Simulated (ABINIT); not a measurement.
CaSi2:

```
Ca Si
1.0
     3.85000    0.00000    0.00000
    -1.92500    3.33420    0.00000
     0.00000    0.00000    5.20000
Ca Si
1 2
Direct
  0.00000 0.00000 0.00000
  0.66667 0.33333 0.60000
  0.33333 0.66667 0.40000
```

Measurements of this composition are mostly on another form, of space group No. 166.

Base run:

```yaml
Program: ABINIT 10.8.3 (patched build)
Functional: rPW86PBE
Potentials_or_basis: JTH PAW PBE v2.0
Cutoff: 517 eV
k_mesh: 8 × 8 × 5
Occupations: fermi-dirac, width 0.05 eV
Spin: no spin polarisation
```

Its results: band gap on the k mesh none (metal or under the smearing width); pressure 0.4 GPa; largest force 0.763 eV/Å.

Question: After a change of settings the same cell gave: band gap on the k mesh none (metal or under the smearing width); pressure -4.9 GPa; largest force 0.855 eV/Å. Which change was it?
A. functional from rPW86PBE to PBE
B. functional from rPW86PBE to LDA; potentials or basis from JTH PAW PBE v2.0 to PseudoDojo NC SR LDA v0.4.1 standard; cutoff from 517 eV to 980 eV
C. functional from rPW86PBE to SOGGA
D. functional from rPW86PBE to PBEsol; k mesh from 8 × 8 × 5 to 5 × 5 × 3

Answer: B.

Caveats: the PAW data sets were made with another functional, which shifts forces and pressure a little (some runs).

Cost: 9 timed runs behind this (inputs of 3 atoms) took 9.6 s to 3.5 min of wall time each (median 2 min), on one thread of Arm Neoverse V1 or Arm Neoverse V2. Of these: PBEsol single point, 29 s; PBE single point (3 runs), 9.6 to 60 s each; SOGGA band structure, 2 min; rPW86PBE band structure, 3.1 min; LDA band structure, 3.5 min. This isn't a like-for-like benchmark. The hosts were shared, so the times are rough.
